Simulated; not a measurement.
MoTe₂ built on the 2H-MoS2 prototype, relaxed with r2SCAN+rVV10. Around Mo lie 6 Te at 2.72 Å; around Te lie 3 Mo at 2.72 Å.

Space group P6_3/mmc (No. 194). a = 3.542 Å, b = 3.542 Å, c = 14.177 Å, α = 90.00°, β = 90.00°, γ = 120.00°
```
atom  site  symmetry       x       y       z
  Mo    2c      -6m2  0.3333  0.6667  0.2500
  Te    4f       3m.  0.6667  0.3333  0.3766
```

The questions ask for values computed with an electronic-structure code on this geometry. (Simulation; no magnetic order is allowed.)

Given (12×12×2 mesh): PBE gives an indirect gap of 0.77 eV, from Γ to K–Γ (0.40 of the way from K); the least direct gap is 1.00 eV at K.

Question: What does PBE+SOC give for the gap (12×12×2 mesh)?

Answer: PBE+SOC gives an indirect gap of 0.76 eV, from Γ to K–Γ (0.41 of the way from K); the least direct gap is 0.93 eV at K. The gap differs by -0.01 eV from PBE's.

Question: How does the gap change from PBE to r2SCAN (12×12×2)?

Answer: The r2SCAN gap is indirect, 0.88 eV (Γ to K–Γ (0.41 of the way from K)), below the direct gap of 1.08 eV at K. The gap differs by +0.11 eV from PBE's.

Question: Estimate the gap with HSE06 on 6×6×2.

Answer: HSE06 gives an indirect gap of 1.19 eV, from Γ to K–Γ (0.41 of the way from K); the least direct gap is 1.41 eV at K. The gap differs by +0.42 eV from PBE's.

Question: What does PBE0 give for the gap (6×6×2 mesh)?

Answer: With PBE0 the valence top lies at Γ and the conduction bottom at K–Γ (0.41 of the way from K), 1.83 eV higher; the smallest vertical gap, at K, is 2.05 eV. The gap differs by +1.06 eV from PBE's.

Question: What do these levels agree on?

Answer: r2SCAN covers 27 % of the step from PBE to HSE06. For gaps to 0.1 eV, spin-orbit coupling (up to 0.07 eV here) is at the margin. Among these functionals the gap stays indirect.

Question: How do these values compare with experiment?

Answer:
Calculation and measurement side by side:
- Gap, measured 0.88 eV (indirect), the middle of 3 reports from 0.88 to 0.96 eV: PBE 0.77 (-0.11), PBE+SOC 0.76 (-0.12), r2SCAN 0.88 (0.00), HSE06 1.19 (+0.31), PBE0 1.83 (+0.95) eV. Source: 0.88 ± 0.05 eV (indirect gap, earlier infrared measurement; 300 K; infrared measurement at ambient conditions; literature value from an earlier infrared study, quoted for comparison; sample details not given here; quoted in “Broadband infrared study of pressure-tunable Fano resonance and metallization transition in 2H-MoTe2”, 2022, pmc:9569381).
- An end of the range of reports. Source: 0.96 ± 0.02 eV (smallest (indirect) quasiparticle gap from STS band onsets; 77 K; scanning tunneling spectroscopy; Surface tunneling gap from averaged dI/dV curve, with band onsets linearly extrapolated to minimum conductance; error is sample-to-sample spread; “Surface transport and band gap structure of exfoliated 2H-MoTe2 crystals”, 2014, arxiv:1407.1219).
Measured gaps include zero-point and thermal shifts, optical ones also the exciton binding, and spin-orbit coupling, which only the levels marked +SOC hold. Reports marked as nanostructured, strained, doped, implanted or mixed samples, and transport gaps, were set aside.

Where an edge lies off the special points, it is a point of the mesh or the k point where a search put PBE's edge or least direct gap, reused for the other functionals, whose own edges may lie a little apart; PBE's own value is read along its path and can be a few hundredths of an eV high.

The meshes of the hybrids are coarse, so their gaps aren't converged to the digits shown.

Cost: 7 timed runs behind this (inputs of 6 atoms) took 15 s to 2.1 min of wall time each (median 31 s), on 2 threads of AMD EPYC 7R13 (Zen 3), plus one NVIDIA H100 GPU for 3 of the runs. For example: PBE band structure, 15 s on 2 threads; r2SCAN single point, 17 s on 2 threads; HSE06 single point, 70 s on one NVIDIA H100 GPU, with 2 threads; PBE0 single point, 1.7 min on one NVIDIA H100 GPU, with 2 threads; r2SCAN+rVV10 relaxation, 2.1 min on 2 threads. Launch command of the longest: `dft run input.yaml --threads 2 --pin off --max-ram 29491MiB --backend cpu --events-out ev --progress --plain --runs-dir out`. This isn't a like-for-like benchmark. The hosts were shared, so the times are rough. The program was a development build.
